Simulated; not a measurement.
**BaReH9: field gradients at two levels of theory**

Cell: a computed structure from the Materials Project (it need not be an observed phase).

Space group P3 (No. 143); a = 7.1699, c = 7.4832 Å, γ = 120.00°.

```csv
site,Wyckoff,site symmetry,x,y,z
Ba1,1a,3..,0.0000,0.0000,0.5074
Ba2,1c,3..,0.6667,0.3333,0.1794
Ba3,1b,3..,0.3333,0.6667,0.8075
Re4,1a,3..,0.0000,0.0000,0.0162
Re5,1c,3..,0.6667,0.3333,0.6877
Re6,1b,3..,0.3333,0.6667,0.2931
H7,3d,1,0.7700,0.7634,0.0117
H10,3d,1,0.9750,0.8197,0.1797
H13,3d,1,0.0244,0.8418,0.8553
H16,3d,1,0.4171,0.1153,0.6892
H19,3d,1,0.5758,0.6845,0.2918
H22,3d,1,0.6345,0.1492,0.8487
H25,3d,1,0.3645,0.5157,0.1306
H28,3d,1,0.6527,0.1564,0.5275
H31,3d,1,0.3326,0.4938,0.4527
```

One atom of each set is listed.

First run. The numbers come from a DFT calculation (PBE, plane waves and PAW, scalar-relativistic, 420 eV cutoff, Γ-centred 5×5×4 k-points, Fermi–Dirac smearing 0.02 eV).

| site | V_zz (10²¹ V/m²) | η |
| --- | --- | --- |
| Ba1 | -16.65 | 0.00 |
| Ba2 | -11.34 | 0.00 |
| Ba3 | -13.56 | 0.00 |
| Re4 | 1.98 | 0.00 |
| Re5 | -3.71 | 0.00 |
| Re6 | 0.24 | 0.00 |
| H7 | 1.31 | 0.02 |
| H10 | 1.13 | 0.15 |
| H13 | 1.14 | 0.11 |
| H16 | 1.29 | 0.05 |
| H19 | 1.30 | 0.03 |
| H22 | 1.13 | 0.17 |
| H25 | 1.13 | 0.18 |
| H28 | 1.13 | 0.09 |

Second run. The same atoms and settings, except that the functional is r2SCAN and the cutoff is 500 eV.

**Question.** What does the second run give?

**Answer.** 

| site | V_zz | η | change of V_zz |
| --- | --- | --- | --- |
| Ba1 | -16.97 | 0.00 | -0.32 |
| Ba2 | -11.57 | 0.00 | -0.23 |
| Ba3 | -13.82 | 0.00 | -0.26 |
| Re4 | 1.40 | 0.00 | -0.58 |
| Re5 | -3.99 | 0.00 | -0.28 |
| Re6 | -0.15 | 0.00 | -0.39 |
| H7 | 1.29 | 0.01 | -0.02 |
| H10 | 1.11 | 0.16 | -0.02 |
| H13 | 1.13 | 0.12 | -0.01 |
| H16 | 1.27 | 0.05 | -0.02 |
| H19 | 1.29 | 0.03 | -0.01 |
| H22 | 1.11 | 0.18 | -0.02 |
| H25 | 1.11 | 0.19 | -0.02 |
| H28 | 1.11 | 0.10 | -0.02 |

The largest change of V_zz is on Re4, from 1.98 to 1.40. In per cent, |V_zz| changes by +2 on Ba, -29 to +8 on Re, -1 on H (all sites that start above 0.5). V_zz changes sign on Re6 (same axis). The table leaves out 1 of the 15 sites, with |V_zz| up to 1.13; their tensors move by 0.02 at most along any direction. The statements above cover all sites.

Spin–orbit coupling is left out, which by the program's warning shifts gradients at and beside heavy atoms such as Re by some per cent, and by up to a factor of two.
For the second run: The largest force is 0.3 eV/Å, so the atoms aren't at the calculated equilibrium and relaxing them would move these values.

Of two timed runs behind this (inputs of 33 atoms), the shorter took 1.7 min of wall time and the longer 3 min, on one thread of Arm Neoverse V1. Launch command: `dft run input.yaml --threads 1 --pin off --max-ram 2560MiB --backend cpu --events-out ev --progress --plain --runs-dir out`. The hosts were shared, and the program was a development build.
